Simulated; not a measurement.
**K3AuO: pressure against volume**

K3AuO, Pm-3m, a = 5.315 Å. The structure is a COD entry; whether it is the stable form wasn't checked. The program: PBE, PAW, 420 eV, Γ-centred 8×8×8 mesh on 5 atoms, Gaussian smearing 0.02 eV; no spin polarisation. Symmetry fixes shape and atoms, so the cell is only scaled; pressure is positive in compression.

```tsv
V (Å³/atom)	P (GPa)
26.419	?
27.320	2.17
28.221	1.33
29.121	0.61
30.022	0.00
30.923	-0.51
31.823	-0.95
33.024	-1.43
```

**Question.** Take V0 = 30.022 Å³/atom, fit the third-order Birch–Murnaghan form to the other rows, and predict the missing pressure.

**Answer.** With the Eulerian strain f = ½[(V0/V)^(2/3) − 1] and y = P/[3f(1 + 2f)^(5/2)], the form is the line y = B0 + 1.5 B0 (B0′ − 4) f. Rows (f, y): 0.03245, 19.05; 0.02105, 19.00; 0.01026, 18.84; -0.00976, 18.30; -0.01905, 18.32; -0.03078, 18.15. Means f = 0.0006950, y = 18.610; Σ(Δf)² = 0.003004, ΣΔfΔy = 0.04756; the slope is their ratio. y = 18.60 + 15.83 f GPa, so B0 = 18.6 GPa and B0′ = 4 + 2 × (15.83)/(3 × 18.60) = 4.57. At V = 26.419, f = 0.04448, y = 19.304 and P = 3.19 GPa. The run gave 3.17 GPa, so the fit is 0.02 GPa too high, a small miss on the scale of the series.

Spin–orbit coupling is left out, which can shift energies with elements as heavy as these.

Wall time of the runs with 5 atoms in the input, where recorded: PBE single point (7 runs), 9 to 11 s each; PBE cell relaxation, 64 s. They ran on one thread (processor not recorded). This isn't a like-for-like benchmark. The program was a development build.
